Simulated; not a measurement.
**Relaxation of CsHgCl₃**

Theory: DFT PBEsol, scalar-relativistic, plane waves, PAW. Settings: 420 eV cutoff, 8×8×8 k-mesh, Gaussian smearing of 0.10 eV, no spin polarisation.

What was changed: uniaxial strain along c, with a, b and atoms relaxed: -1.5 %.

Spin–orbit coupling is left out, which can shift energies with elements as heavy as these.

Command:

```bash
dft run input.yaml --threads 1 --pin off --max-ram 2560MiB --backend cpu --events-out ev --progress --plain --runs-dir out
```

Input:

```yaml
crystal:
  lattice:
    - [5.2891470635, 0.0, 0.0]
    - [0.0, 5.2891470635, 0.0]
    - [0.0, 0.0, 5.1903460599]
  atoms:
    - { symbol: Cs, position: [0.0, 0.0, 0.0] }
    - { symbol: Hg, position: [0.5, 0.5, 0.5] }
    - { symbol: Cl, position: [0.0, 0.5, 0.5] }
    - { symbol: Cl, position: [0.5, 0.0, 0.5] }
    - { symbol: Cl, position: [0.5, 0.5, 0.0] }
basis:
  ecutwfc: 420
kpoints:
  mp_grid: { grid: [8, 8, 8] }
hamiltonian:
  xc: pbesol
scf:
  occupations: { method: gaussian, width: 0.1 }
output:
  forces: true
  stress: true
  eigenvalues: true
relax:
  adjacent_minimum: "off"
  f_tol: 0.008
  max_steps: 40
  cell: { stress_tol: 0.015, fix: [c, angles] }
```

F is the free energy. Steps run on the plane waves of an earlier cell, but the last one, and at times one on the way, on a freshly chosen basis, so a repeated geometry can differ a little in energy. The held parts of the cell keep their stress, so P needn't end at zero.

Steps:

| step | F − F(1) (eV) | largest force component (eV/Å) | V (Å³/atom) | P (GPa) |
| --- | --- | --- | --- | --- |
| 1 | 0.0000 | 0.000 | 29.040 | 0.27 |
| 2 | 0.0000 | 0.000 | 29.068 | 0.23 |
| 3 | 0.0000 | 0.000 | 29.082 | 0.22 |
| 4 | 0.0000 | 0.000 | 29.082 | 0.22 |

Relaxed structure:

```xyz
5
Lattice="5.2930 0.0000 0.0000 0.0000 5.2930 0.0000 0.0000 0.0000 5.1903" Properties=species:S:1:pos:R:3 pbc="T T T"
Cs    0.0000    0.0000    0.0000
Hg    2.6465    2.6465    2.5952
Cl    0.0000    2.6465    2.5952
Cl    2.6465    0.0000    2.5952
Cl    2.6465    2.6465    0.0000
```

Symmetry: P4/mmm, No. 123, tetragonal system. The conventional cell has a = 5.293 Å, b = 5.293 Å, c = 5.190 Å, α = 90.00°, β = 90.00°, γ = 90.00°. Cs (site symmetry 4/mmm) has 12 Cl at 3.71 to 3.74 Å as nearest neighbours. Hg (site symmetry 4/mmm) is surrounded by 6 Cl at 2.60 to 2.65 Å. Around Cl (site symmetry mmm) lie 2 Hg at 2.65 Å. Cl (site symmetry 4/mmm) has 2 Hg at 2.60 Å as nearest neighbours.

The run converged. Time: 47 s on 1 thread of Intel(R) Xeon(R) Platinum 8488C (Sapphire Rapids), on a shared host, peak memory 0.63 GiB.